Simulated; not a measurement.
**Trial inputs on RbFeF$_{3}$**

All trials start from this input:

```yaml
crystal:
  lattice:
    - [4.220695, 0.0, 0.0]
    - [0.0, 4.220695, 0.0]
    - [0.0, 0.0, 4.220695]
  atoms:
    - { symbol: Rb, position: [0.0, 0.0, 0.0] }
    - { symbol: Fe, position: [0.5, 0.5, 0.5], spin: 4.0 }
    - { symbol: F, position: [0.0, 0.5, 0.5] }
    - { symbol: F, position: [0.5, 0.0, 0.5] }
    - { symbol: F, position: [0.5, 0.5, 0.0] }
basis:
  ecutwfc: 420
kpoints:
  mp_grid: { grid: [4, 4, 4] }
hamiltonian:
  xc: pbe
scf:
  occupations: { method: gaussian, width: 0.1 }
  lower_state_search: "off"
output:
  forces: true
  stress: true
  eigenvalues: true
  populations: true
magnetization:
  spin_polarized: true
```

Command:

```bash
dft run input.yaml --threads 1 --pin off --max-ram 1331MiB --backend cpu --events-out ev --progress --plain --runs-dir out
```

The run converges in 14 SCF iterations on 10 irreducible k-points: pressure -0.21 GPa, no gap, cell moment 4.00 μB.

The inputs are trials, many of them unsound on purpose. Their numbers show the effect of the settings and aren't properties of the material. Each trial's input is given as a difference from the reference's; energies are extrapolated to zero smearing where there is one, and pressure is positive in compression.

Trial 1:

```diff
 crystal:
   atoms:
-    - { symbol: Fe, position: [0.5, 0.5, 0.5], spin: 4.0 }
+    - { symbol: Fe, position: [0.5, 0.5, 0.5], spin: 3.79 }
-basis:
-  ecutwfc: 420
+basis: {}
 kpoints:
-  mp_grid: { grid: [4, 4, 4] }
+  mp_grid: { grid: [1, 1, 1] }
 scf:
-  occupations: { method: gaussian, width: 0.1 }
+  occupations: { method: methfessel_paxton, width: 0.051 }
+relax:
+  adjacent_minimum: "off"
+  f_tol: 0.03
+  max_steps: 30
```

What happens?

The relaxation ends after 1 step and 13 SCF iterations, 0.00 meV per atom in free energy under its start, at 15.04 Å³/atom: energy 591 meV per atom above the reference, pressure 8.40 GPa, no gap, cell moment 4.00 μB. It warns that the SCF threshold is loose for the stress.

Trial 2:

```diff
 crystal:
   atoms:
-    - { symbol: Fe, position: [0.5, 0.5, 0.5], spin: 4.0 }
+    - { symbol: Fe, position: [0.5, 0.5, 0.5], spin: 3.79 }
 hamiltonian:
-  xc: pbe
+  xc: rpbe
```

How does this run end?

The run converges in 12 SCF iterations on 10 irreducible k-points: pressure 3.77 GPa, no gap, cell moment 4.00 μB.

Trial 3:

```diff
 crystal:
   atoms:
-    - { symbol: Fe, position: [0.5, 0.5, 0.5], spin: 4.0 }
+    - { symbol: Fe, position: [0.5, 0.5, 0.5], spin: 3.79 }
 basis:
-  ecutwfc: 420
+  ecutwfc: "15 Ha"
```

What happens?

The run converges in 12 SCF iterations on 10 irreducible k-points: energy 2.51 meV per atom above the reference, pressure -0.22 GPa, no gap, cell moment 4.00 μB. It warns that the cutoff lies under the recommended one, 420 eV for these potentials.

Trial 4:

```diff
 crystal:
   atoms:
-    - { symbol: Fe, position: [0.5, 0.5, 0.5], spin: 4.0 }
+    - { symbol: Fe, position: [0.5, 0.5, 0.5] }
 basis:
-  ecutwfc: 420
+  ecutwfc: 60
 scf:
-  lower_state_search: "off"
+  max_iter: 100
 output:
-  populations: true
 magnetization:
+  initial_magnetization: 2.0
```

What happens?

The run converges in 24 SCF iterations on 10 irreducible k-points: energy 300 eV per atom above the reference, pressure -18.47 GPa (unreliable at so low a cutoff), no gap, cell moment 0.00 μB. It warns that the cutoff lies under the recommended one, 420 eV for these potentials; that the starting moments were lost.

Trial 5:

```diff
 crystal:
   atoms:
-    - { symbol: Fe, position: [0.5, 0.5, 0.5], spin: 4.0 }
+    - { symbol: Fe, position: [0.5, 0.5, 0.5], spin: 3.79 }
 scf:
+  max_iter: 300
```

What happens?

The run converges in 12 SCF iterations on 10 irreducible k-points: the reference's energy to 0.01 meV per atom, pressure -0.21 GPa, no gap, cell moment 4.00 μB.

Trial 6:

```diff
 crystal:
   atoms:
-    - { symbol: Fe, position: [0.5, 0.5, 0.5], spin: 4.0 }
+    - { symbol: Fe, position: [0.5, 0.5, 0.5], spin: 3.79 }
 basis:
+  ecutrho_ratio: 3
 scf:
-  occupations: { method: gaussian, width: 0.1 }
+  occupations: { method: methfessel_paxton, width: 0.0012 }
```

What does the program give?

The run converges in 13 SCF iterations on 10 irreducible k-points: energy 0.07 meV per atom below the reference, pressure -0.29 GPa, no gap, cell moment 4.00 μB. It warns that the density cutoff lies under the recommended one; that the state wasn't tested for a lower one.

Wall times with 5 atoms in the input: PBE relaxation, 3.8 s; PBE single point (5 runs), 5 to 14 s each; RPBE single point, 11 s. They ran on one thread (processor not recorded). This isn't a like-for-like benchmark. The program was a development build.
